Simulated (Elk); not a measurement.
**Co: Fourier components of the all-electron density**

```yaml
crystal:
  lattice:
    - [2.48736, 0.00000, 0.00000]
    - [-1.24368, 2.15412, 0.00000]
    - [0.00000, 0.00000, 4.06329]
  atoms:
    - { symbol: Co, position: [0.66667, 0.33333, 0.25986] }
    - { symbol: Co, position: [0.33333, 0.66667, 0.74014] }
```

Atoms are numbered in the order listed.

Structure from Materials Project entry mp-1271142 (possibly hypothetical), not relaxed further.

Runs of this kind can end on a higher state of the open shell or of the magnetic order, so this needn't be the ground state of the method.

Method: DFT, PBE, all-electron APW+lo, Dirac cores, scalar-relativistic bands in Elk 11.2.3 with local patches.

Settings: a Γ-centred 13×13×7 k mesh, Fermi–Dirac smearing of 0.0816 eV, R·Kmax = 8 on the mean sphere radius, lmax = 10, spin-polarised from start moments Co1 up, Co2 up, ending with a cell moment of 3.22 μB; no run of a second program bears this one out, and levels, gaps and moments can depend on Elk's basis and start.

|F| is in electrons for the cell listed above (2 atoms), for atoms at rest (no thermal factor, no anomalous dispersion); h k l refer to that cell's reciprocal vectors, one member of each set of equal d and |F|. The magnetic column is the Fourier component of the spin density alone, without orbital moment.

**Question.** List the first reflections with d and |F|.

**Answer.** 
```tsv
h k l	count	d (Å)	sin θ/λ (1/Å)	F modulus (e)	magnetic F modulus (μB)
0 0 1	2	4.0633	0.123	3.00	0.170
0 1 0	6	2.1541	0.232	19.88	1.196
0 0 2	2	2.0316	0.246	38.45	2.270
1 0 1	6	1.9032	0.263	33.66	1.932
1 -1 1	6	1.9032	0.263	31.31	1.812
0 1 2	6	1.4780	0.338	19.78	0.956
1 -1 -2	6	1.4780	0.338	12.77	0.612
0 0 3	2	1.3544	0.369	5.72	0.262
1 1 0	6	1.2437	0.402	29.20	1.152
1 -2 1	12	1.1892	0.420	1.74	0.069
1 -1 3	6	1.1466	0.436	20.82	0.731
1 0 3	6	1.1466	0.436	25.88	0.909
2 -2 0	6	1.0771	0.464	13.01	0.422
1 -2 -2	12	1.0607	0.471	25.52	0.803
2 0 1	6	1.0411	0.480	21.11	0.625
2 0 -1	6	1.0411	0.480	22.65	0.698
0 0 4	2	1.0158	0.492	24.03	0.671
2 -2 2	6	0.9516	0.525	9.10	0.234
2 -2 -2	6	0.9516	0.525	14.11	0.351
1 -1 4	6	0.9188	0.544	15.76	0.376
1 -1 -4	6	0.9188	0.544	6.17	0.135
1 -2 3	12	0.9161	0.546	4.17	0.104
2 -2 3	6	0.8430	0.593	19.69	0.397
2 0 3	6	0.8430	0.593	15.86	0.287
1 -3 0	12	0.8142	0.614	10.11	0.168
0 0 5	2	0.8127	0.615	6.15	0.105
1 2 1	12	0.7983	0.626	16.53	0.264
2 -3 -1	12	0.7983	0.626	17.77	0.275
2 -1 -4	12	0.7867	0.636	18.98	0.288
1 -1 5	6	0.7603	0.658	12.75	0.159
```

**Question.** What is F(000)?

**Answer.** The number of electrons in the cell, 54.

Cost: the Elk run behind this (2 atoms in its input) took 7.9 min of wall time on one thread (processor not recorded). Command: `OMP_NUM_THREADS=1 elk`.
